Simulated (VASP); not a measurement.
# MgO2 (Pa-3) in VASP: notebook

One crystal, MgO2, is run at these levels: PBE+D4, PBE+rVV10, PBE+TS, PBEsol+D3, PBEsol+D3(BJ); tasks: relaxation of cell and atoms.

All numbers are computed with VASP 6.6.1; they aren't measurements. Logs are shortened: lines on timing, memory, paths and dates and some standing lists are left out, and cuts for length are marked.

### Step 1. The crystal as given

The structure is cubic, space group Pa-3 (No. 205). Conventional cell: a = 4.829 Å, b = 4.829 Å, c = 4.829 Å, α = 90.00°, β = 90.00°, γ = 90.00°. Mg (site symmetry -3) has 6 O at 2.07 Å as nearest neighbours. O (site symmetry 3) has 1 O at 1.50 Å as nearest neighbours.

The cell is a database's computed one.

### Step 2. Relaxation of cell and atoms, PBE+D4

INCAR reads:

```
SYSTEM = MgO2
  PREC = Accurate
  ENCUT = 600
  EDIFF = 1E-6
  ISMEAR = -1
  SIGMA = 0.05
  LREAL = .FALSE.
  LASPH = .TRUE.
  NELM = 80
  ALGO = Normal
  ISIF = 3
  LWAVE = .FALSE.
  LCHARG = .FALSE.
  GGA = PE
  IVDW = 13
  IBRION = 2
  NSW = 60
  EDIFFG = -0.01
```

KPOINTS reads:

```
Automatic mesh
0
G
  6 6 6
  0 0 0
```

POSCAR reads:

```
MgO2
1.0
    4.8286124700      0.0000000000      0.0000000000
    0.0000000000      4.8286124700      0.0000000000
    0.0000000000      0.0000000000      4.8286124700
Mg O
4 8
Direct
    0.0000000000      0.0000000000      0.0000000000
    0.5000000000      0.0000000000      0.5000000000
    0.5000000000      0.5000000000      0.0000000000
    0.0000000000      0.5000000000      0.5000000000
    0.5894244400      0.9105755600      0.0894244400
    0.9105755600      0.0894244400      0.5894244400
    0.0894244400      0.5894244400      0.9105755600
    0.4105755600      0.4105755600      0.4105755600
    0.5894244400      0.5894244400      0.5894244400
    0.9105755600      0.4105755600      0.0894244400
    0.0894244400      0.9105755600      0.4105755600
    0.4105755600      0.0894244400      0.9105755600
```

Potentials or basis: VASP PAW PBE potentials, release 64 (Mg, O).

Launch:

```bash
$ cat potpaw_PBE.64/Mg/POTCAR potpaw_PBE.64/O/POTCAR > POTCAR
$ mpirun -np 1 vasp_std > vasp.out
```

OUTCAR:

```text
SYSTEM = MgO2
   PREC = Accurate
   ENCUT = 600
   EDIFF = 1E-6
   ISMEAR = -1
   LREAL = .FALSE.
   LASPH = .TRUE.
   NELM = 80
   ISIF = 3
   GGA = PE
   IVDW = 13
   IBRION = 2
   NSW = 60
   EDIFFG = -0.01

 ion  position               nearest neighbor table
   1  0.000  0.000  0.000-   5 2.07   6 2.07   7 2.07  10 2.07  11 2.07  12 2.07   2 3.41   3 3.41
                             4 3.41   2 3.41   4 3.41   3 3.41   4 3.41   4 3.41   2 3.41   3 3.41
   2  0.500  0.000  0.500-   5 2.07   6 2.07   8 2.07   9 2.07  11 2.07  12 2.07   1 3.41   3 3.41
                             4 3.41   1 3.41   3 3.41   3 3.41   4 3.41   3 3.41   1 3.41   4 3.41
   3  0.500  0.500  0.000-   5 2.07   7 2.07   8 2.07   9 2.07  10 2.07  12 2.07   1 3.41   2 3.41
                             4 3.41   2 3.41   4 3.41   1 3.41   2 3.41   2 3.41   1 3.41   4 3.41
   4  0.000  0.500  0.500-   6 2.07   7 2.07   8 2.07   9 2.07  10 2.07  11 2.07   1 3.41   2 3.41
                             3 3.41   1 3.41   3 3.41   1 3.41   2 3.41   1 3.41   2 3.41   3 3.41
   5  0.589  0.911  0.089-  12 1.50   2 2.07   3 2.07   1 2.07
   6  0.911  0.089  0.589-  11 1.50   2 2.07   4 2.07   1 2.07
   7  0.089  0.589  0.911-  10 1.50   3 2.07   4 2.07   1 2.07
   8  0.411  0.411  0.411-   9 1.50   3 2.07   4 2.07   2 2.07
   9  0.589  0.589  0.589-   8 1.50   3 2.07   4 2.07   2 2.07
  10  0.911  0.411  0.089-   7 1.50   3 2.07   4 2.07   1 2.07
  11  0.089  0.911  0.411-   6 1.50   2 2.07   4 2.07   1 2.07
  12  0.411  0.089  0.911-   5 1.50   2 2.07   3 2.07   1 2.07

  LATTYP: Found a simple cubic cell.
 ALAT       =     4.8286124700

  Lattice vectors:

 A1 = (   4.8286124700,   0.0000000000,   0.0000000000)
 A2 = (   0.0000000000,   4.8286124700,   0.0000000000)
 A3 = (   0.0000000000,   0.0000000000,   4.8286124700)

Analysis of symmetry for initial positions (statically):
=====================================================================
 Subroutine PRICEL returns:
 Original cell was already a primitive cell.

 Routine SETGRP: Setting up the symmetry group for a
 simple cubic supercell.

 Subroutine GETGRP returns: Found 24 space group operations
 (whereof  6 operations were pure point group operations)
 out of a pool of 48 trial point group operations.

The static configuration has the point symmetry S_6 .
 The point group associated with its full space group is T_h .

Analysis of symmetry for dynamics (positions and initial velocities):
=====================================================================
 Subroutine PRICEL returns:
 Original cell was already a primitive cell.

 Routine SETGRP: Setting up the symmetry group for a
 simple cubic supercell.

 Subroutine GETGRP returns: Found 24 space group operations
 (whereof  6 operations were pure point group operations)
 out of a pool of 48 trial point group operations.

The dynamic configuration has the point symmetry S_6 .
 The point group associated with its full space group is T_h .

 Subroutine INISYM returns: Found 24 space group operations
 (whereof  6 operations are pure point group operations),
 and found     1 'primitive' translations

----------------------------------------------------------------------------------------

                                     Primitive cell

  volume of cell :     112.5815

  direct lattice vectors                    reciprocal lattice vectors
     4.828612470  0.000000000  0.000000000     0.207098831  0.000000000  0.000000000
     0.000000000  4.828612470  0.000000000     0.000000000  0.207098831  0.000000000
     0.000000000  0.000000000  4.828612470     0.000000000  0.000000000  0.207098831

  length of vectors
     4.828612470  4.828612470  4.828612470     0.207098831  0.207098831  0.207098831

  position of ions in fractional coordinates (direct lattice)
     0.000000000  0.000000000  0.000000000
     0.500000000  0.000000000  0.500000000
     0.500000000  0.500000000  0.000000000
     0.000000000  0.500000000  0.500000000
     0.589424440  0.910575560  0.089424440
     0.910575560  0.089424440  0.589424440
     0.089424440  0.589424440  0.910575560
     0.410575560  0.410575560  0.410575560
     0.589424440  0.589424440  0.589424440
     0.910575560  0.410575560  0.089424440
     0.089424440  0.910575560  0.410575560
     0.410575560  0.089424440  0.910575560

  ion indices of the primitive-cell ions
   primitive index   ion index
                 1           1
                 2           2
                 3           3
                 4           4
                 5           5
                 6           6
                 7           7
                 8           8
                 9           9
                10          10
                11          11
                12          12

----------------------------------------------------------------------------------------

 KPOINTS: Automatic mesh

Automatic generation of k-mesh.
 Grid dimensions read from file:
 generate k-points for:    6    6    6

 Generating k-lattice:

  Cartesian coordinates                     Fractional coordinates (reciprocal lattice)
     0.034516472  0.000000000  0.000000000     0.166666667  0.000000000  0.000000000
     0.000000000  0.034516472  0.000000000     0.000000000  0.166666667  0.000000000
     0.000000000  0.000000000  0.034516472     0.000000000  0.000000000  0.166666667

  Length of vectors
     0.034516472  0.034516472  0.034516472

  Shift w.r.t. Gamma in fractional coordinates (k-lattice)
     0.000000000  0.000000000  0.000000000

 Subroutine IBZKPT returns following result:
 ===========================================

 Found     24 irreducible k-points:

 Following reciprocal coordinates:
            Coordinates               Weight
  0.000000  0.000000  0.000000      1.000000
  0.166667  0.000000  0.000000      6.000000
  0.333333  0.000000  0.000000      6.000000
  0.500000  0.000000  0.000000      3.000000
  0.166667  0.166667  0.000000     12.000000
  0.333333  0.166667  0.000000     12.000000
[... 16 lines left out ...]
  0.500000  0.500000  0.333333      6.000000
  0.500000  0.500000  0.500000      1.000000
   k-points           NKPTS =     24   k-points in BZ     NKDIM =     24   number of bands    NBANDS=     35
   number of dos      NEDOS =    301   number of ions     NIONS =     12
   total plane-waves  NPLWV =  64000
   dimension x,y,z NGX =    40 NGY =   40 NGZ =   40
   dimension x,y,z NGXF=    80 NGYF=   80 NGZF=   80
   ions per type =               4   8
   NGX,Y,Z   is equivalent  to a cutoff of  13.77, 13.77, 13.77 a.u.
   NGXF,Y,Z  is equivalent  to a cutoff of  27.54, 27.54, 27.54 a.u.
 SYSTEM =  MgO2
   PREC   = accura    normal or accurate (medium, high low for compatibility)
   ISTART =      0    job   : 0-new  1-cont  2-samecut
   ICHARG =      2    charge: 1-file 2-atom 10-const
   ISPIN  =      1    spin polarized calculation?
   LNONCOLLINEAR =      F non collinear calculations
   LSORBIT =      F    spin-orbit coupling
   LASPH  =      T    aspherical Exc in radial PAW
   ENCUT  =  600.0 eV  44.10 Ry    6.64 a.u.   9.64  9.64  9.64*2*pi/ulx,y,z
   NELM   =     80;   NELMIN=  2; NELMDL= -5     # of ELM steps
   EDIFF  = 0.1E-05   stopping-criterion for ELM
   LREAL  =      F    real-space projection
   EDIFFG = -.1E-01   stopping-criterion for IOM
   NSW    =     60    number of steps for IOM
   IBRION =      2    ionic relax: 0-MD 1-quasi-New 2-CG
   NFREE  =      1    steps in history (QN), initial steepest desc. (CG)
   ISIF   =      3    stress and relaxation
   ISYM   =      2    0-nonsym 1-usesym 2-fastsym
   POTIM  = 0.5000    time-step for ionic-motion
   TEBEG  =    0.0;   TEEND  =   0.0 temperature during run
   PSTRESS=    0.0 pullay stress
   NELECT =      56.0000    total number of electrons
   NUPDOWN=      -1.0000    fix difference up-down
   EMIN   =  10.00;   EMAX   =-10.00  energy-range for DOS
   EFERMI =   0.00;   METHOD = LEGACY
   ISMEAR =    -1;   SIGMA  =   0.05  broadening in eV -4-tet -1-fermi 0-gaus
   EFERMI_NEDOS =   21; number of points for ismear=-14 and -15
   IALGO  =     38    algorithm
   IMIX   =      4    mixing-type and parameters
     AMIX     =   0.40;   BMIX     =  1.00
     AMIX_MAG =   1.60;   BMIX_MAG =  1.00
  volume/ion in A,a.u.               =       9.38        63.31
  Fermi-wavevector in a.u.,A,eV,Ry     =   1.297125  2.451211 22.892254  1.682533
  Thomas-Fermi vector in A             =   2.428537
   LORBIT       =      0    0 simple, 1 ext, 2 COOP (PROOUT), +10 PAW based schemes
   GGA     = PE    functional components
   LHFCALC =     F    Hartree Fock is set to
   AEXX    =    0.0000 exact exchange contribution
   IVDW    =    13    specifies the selected vdW correction
   LEPSILON=     F    determine dielectric tensor
   LRPA    =     F    only Hartree local field effects (RPA)
 conjugate gradient relaxation of ions
 non-spin polarized calculation
  energy-cutoff  :      600.00
  volume of cell :      112.58
 maximum number of plane-waves:      3840
 NGX is ok and might be reduce to    40
   NGX = 19   NGY = 19   NGZ = 19

--------------------------------------- Ionic step        1  -------------------------------------------

 number of electron      55.9999988 magnetization

 Free energy of the ion-electron system (eV)
  ---------------------------------------------------
  ext. energy  EPLUGINS =         0.00000000
  ---------------------------------------------------
  free energy    TOTEN  =       -66.22925140 eV

  energy without entropy =      -66.22925140  energy(sigma->0) =      -66.22925140

------------------------ aborting loop because EDIFF is reached ----------------------------------------

  DFT-D4 for vdW energy calculation

  Edisp (eV):   -1.68751

  FORCE on cell =-STRESS in cart. coord.  units (eV):
  Direction    XX          YY          ZZ          XY          YZ          ZX
  --------------------------------------------------------------------------------------
  -------------------------------------------------------------------------------------
  Total       1.82530     1.82530     1.82530     0.00000     0.00000     0.00000
  in kB      25.97634    25.97634    25.97634     0.00000     0.00000     0.00000
  external pressure =       25.98 kB  Pullay stress =        0.00 kB
[... 181 lines left out ...]
  energy  without entropy=      -67.9321513479  energy(sigma->0) =      -67.93215135

--------------------------------------- Ionic step        5  -------------------------------------------

 number of electron      55.9999972 magnetization

 Free energy of the ion-electron system (eV)
  ---------------------------------------------------
  ext. energy  EPLUGINS =         0.00000000
  ---------------------------------------------------
  free energy    TOTEN  =       -66.27505004 eV

  energy without entropy =      -66.27505004  energy(sigma->0) =      -66.27505004

 E-fermi :   3.9582     XC(G=0): -10.6998

 val. band max:        2.7971588790   @ k =   0.0000   0.0000   0.0000
 cond. band min:       6.6532407890   @ k =   0.3333   0.1667   0.1667
 fundamental gap:      3.8560819099
 Fermi energy:         3.9581619413

 k-point     1 :       0.0000    0.0000    0.0000
  band No.  band energies     occupation
      1     -18.1865      2.00000
      2     -17.4043      2.00000
      3     -17.4043      2.00000
      4     -17.4043      2.00000
      5     -11.9363      2.00000
      6     -11.9363      2.00000
[... 944 lines left out ...]
  FREE ENERGIE OF THE ION-ELECTRON SYSTEM (eV)
  ---------------------------------------------------
  free  energy   TOTEN  =       -67.9326659519 eV

  energy  without entropy=      -67.9326659519  energy(sigma->0) =      -67.93266595

 reached required accuracy - stopping structural energy minimisation
```

It took 4 min on 1 thread of Intel Xeon 6975P-C (Granite Rapids), shared host; peak memory 0.3 GiB.

Results:

```yaml
Free_energy: -67.9327 eV
Relaxed_volume: 9.55 Å³/atom
Relaxed_cell: a = 4.857 Å, b = 4.857 Å, c = 4.857 Å, α = 90.00°, β = 90.00°, γ = 90.00°
Space_group_after_relaxing_to_0.05_Å: Pa-3 (No. 205)
Energy_gained_by_relaxing: 1.3 meV/atom
Ionic_steps: 5
Pressure_after_relaxing: 0.0 GPa
Largest_force_after_relaxing: 0.003 eV/Å
Band_gap_on_the_k_mesh: 3.86 eV, indirect (least direct gap 3.97 eV)
Dispersion_energy_per_atom: -0.138 eV
```

Forces on the atoms (eV/Å):
```
Mg   0.000  0.000  0.000
Mg   0.000  0.000  0.000
Mg   0.000  0.000  0.000
Mg   0.000  0.000  0.000
O   -0.002  0.002 -0.002
O    0.002 -0.002 -0.002
O   -0.002 -0.002  0.002
O    0.002  0.002  0.002
O   -0.002 -0.002 -0.002
O    0.002  0.002 -0.002
O   -0.002  0.002  0.002
O    0.002 -0.002  0.002
```

Step by step:
```
step  energy change (eV)  largest force (eV/Å)  pressure (GPa)  volume (Å³)
   1              0.0000                0.1052            2.60       112.58
   2             -0.0087                0.2600           -0.98       115.08
   3             -0.0137                0.1286            0.37       114.13
   4             -0.0154                0.0605           -0.18       114.81
   5             -0.0159                0.0032            0.00       114.58
```

Final structure:
```xyz
12
Lattice="4.8571 0.0000 0.0000 0.0000 4.8571 0.0000 0.0000 0.0000 4.8571" Properties=species:S:1:pos:R:3 pbc="T T T"
Mg    0.0000    0.0000    0.0000
Mg    2.4285    0.0000    2.4285
Mg    2.4285    2.4285    0.0000
Mg    0.0000    2.4285    2.4285
O     2.8628    4.4228    0.4342
O     4.4228    0.4342    2.8628
O     0.4342    2.8628    4.4228
O     1.9943    1.9943    1.9943
O     2.8628    2.8628    2.8628
O     4.4228    1.9943    0.4342
O     0.4342    4.4228    1.9943
O     1.9943    0.4342    4.4228
```

Levels at points of the mesh, in eV from the valence-band top:
| k point | band 25 | band 26 | band 27 | band 28 | band 29 | band 30 | band 31 | band 32 |
| --- | --- | --- | --- | --- | --- | --- | --- | --- |
| (0.00, 0.00, 0.00) | -0.47 | -0.47 | 0.00 | 0.00 | 4.47 | 4.47 | 4.47 | 4.48 |
| (0.50, 0.00, 0.00) | -0.70 | -0.70 | -0.12 | -0.12 | 3.91 | 3.91 | 4.34 | 4.34 |
| (0.50, 0.50, 0.00) | -0.48 | -0.48 | -0.48 | -0.48 | 4.12 | 4.12 | 4.12 | 4.12 |
| (0.50, 0.50, 0.50) | -0.55 | -0.55 | -0.55 | -0.55 | 4.41 | 4.41 | 4.41 | 4.41 |

(Continued in part 2 of 2.)
